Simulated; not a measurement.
Input and command of a calculation (plane waves; scalar-relativistic PAW potentials unless the input names others):

```yaml
crystal:
  lattice:
    - [4.1087504122, 0.0, 0.0]
    - [-2.0543752061, 3.5582822348, 0.0]
    - [0.0, 0.0, 6.5763360171]
  atoms:
    - { symbol: Ga, position: [0.3333333333, 0.6666666667, 0.9999931747] }
    - { symbol: Ga, position: [0.6666666667, 0.3333333333, 0.4999931747] }
    - { symbol: As, position: [0.3333333333, 0.6666666667, 0.3740068253] }
    - { symbol: As, position: [0.6666666667, 0.3333333333, 0.8740068253] }
basis:
  ecutwfc: 420
kpoints:
  mp_grid: { grid: [12, 12, 6] }
hamiltonian:
  xc: pbesol
scf:
  occupations: { method: gaussian, width: 0.05 }
  max_iter: 80
output:
  forces: true
  eigenvalues: true
  stress: true
total_charge: -4
```

```bash
dft run input.yaml --threads 2 --pin off --max-ram 5120MiB --backend cpu --events-out ev --progress --plain --runs-dir out
```

Abridged log:
```
Basis set: ecut = 420 eV, 1857 PW (Γ), exchange–correlation on 60×60×90 points (8 copies of the dense FFT grid, shifted against one another)
Bands: 36, of which v1, the nominal top of the filled ones, is band 30 counted from 1 (29 counted from 0)
Symmetry: 12 space group operations
k-points: 76 of 864 (time reversal used)
SCF iter   1: F=—  HF=-17110.008147 eV  |F-HF|=—  |Δ(HF+E_count)|=         —  Δρ=3.83e-1  dr2=9.59e1  ethr=1.77e-3  ⟨swp⟩=6.0  Hψ=10587  notcnv=0  defer=1
SCF iter   2: F=—  HF=-17098.842457 eV  |F-HF|=—  |Δ(HF+E_count)|=    1.12e1  Δρ=2.38e-1  dr2=2.84e1  ethr=1.77e-3  ⟨swp⟩=4.4  Hψ=9659  notcnv=0  defer=111
SCF iter   3: F=—  HF=-17077.042152 eV  |F-HF|=—  |Δ(HF+E_count)|=    2.18e1  Δρ=3.80e-2  dr2=6.82e-1  ethr=1.77e-3  ⟨swp⟩=4.1  Hψ=8913  notcnv=0  defer=116
SCF iter   4: F=—  HF=-17077.171408 eV  |F-HF|=—  |Δ(HF+E_count)|=   1.29e-1  Δρ=2.03e-2  dr2=1.91e-1  ethr=1.14e-3  ⟨swp⟩=2.3  Hψ=5996  notcnv=0  defer=109
SCF iter   5: F=—  HF=-17077.245463 eV  |F-HF|=—  |Δ(HF+E_count)|=   7.41e-2  Δρ=3.33e-3  dr2=1.61e-2  ethr=3.18e-4  ⟨swp⟩=2.0  Hψ=5971  notcnv=0  defer=110
SCF iter   6: F=—  HF=-17077.218614 eV  |F-HF|=—  |Δ(HF+E_count)|=   2.68e-2  Δρ=3.75e-3  dr2=6.95e-3  ethr=2.69e-5  ⟨swp⟩=2.3  Hψ=5294  notcnv=0  defer=110
SCF iter   7: F=—  HF=-17077.216710 eV  |F-HF|=—  |Δ(HF+E_count)|=   1.90e-3  Δρ=3.75e-4  dr2=1.66e-4  ethr=1.16e-5  ⟨swp⟩=2.0  Hψ=4185  notcnv=0  defer=110
SCF iter   8: F=—  HF=-17077.216746 eV  |F-HF|=—  |Δ(HF+E_count)|=   3.61e-5  Δρ=1.88e-4  dr2=2.00e-5  ethr=2.76e-7  ⟨swp⟩=2.0  Hψ=3379  notcnv=0  defer=110
SCF iter   9: F=—  HF=-17077.216739 eV  |F-HF|=—  |Δ(HF+E_count)|=   6.94e-6  Δρ=5.89e-5  dr2=2.17e-6  ethr=3.34e-8  ⟨swp⟩=2.0  Hψ=4136  notcnv=0  defer=110
SCF iter  10: F=-17077.216738 eV  HF=-17077.216738 eV  |F-HF|=3.35e-8  |Δ(HF+E_count)|=   6.65e-7  Δρ=9.66e-6  dr2=5.53e-8  ethr=1.67e-10  ⟨swp⟩=9.4  Hψ=15227  notcnv=0
SCF 1 converged in 10 iterations: F = -17077.216738 eV  dr2 = 5.53e-8
SCF converged after 10 iterations
Free energy (F): -17077.216738 eV
Harris-Foulkes:  -17077.216738 eV  (|F-HF|=3.35e-8)
Internal energy: -17077.213912 eV  (E = F + TS)
E sigma→0 (E₀):  -17077.215325 eV
Entropy (-TS):   -0.002826 eV (-0.707 meV/atom)
Fermi energy:    9.800856 eV
--- Forces (eV/Å), atoms counted from 1 ---
  atom   1  Ga     0.00000000     0.00000000    -0.00112347
  atom   2  Ga     0.00000000     0.00000000    -0.00112347
  atom   3  As     0.00000000     0.00000000     0.00111811
  atom   4  As     0.00000000     0.00000000     0.00111811
--- Stress (GPa, compression-positive) ---
        2.170470       0.000000       0.000000
        0.000000       2.170470       0.000000
        0.000000       0.000000       0.144781
  P = ⅓ Tr σ = 1.4952 GPa (14.952 kbar)
```

Question: What is wrong with this input?

Answer: The fault is a net charge on a solid that should be neutral, 4 electrons a cell too many, offset by a uniform background, so that energy and pressure hang on that convention (total_charge: not typed → -4, the first being the value of the sound run). Setting it back cures it. The run converged all the same, with a total energy on another zero, pressure 1.50 GPa (with the neutralising background of the charged cell), largest force 0.001 eV/Å, no gap on the mesh, so convergence alone doesn't show that an input is right. A reference run from the same start on usual settings converged with pressure -3.48 GPa, largest force 0.209 eV/Å, gap on the mesh 0.03 eV.

Time: 14 s on 2 threads of Intel(R) Xeon(R) Processor @ 2.70GHz, with other jobs on the host, peak memory 0.5 GiB.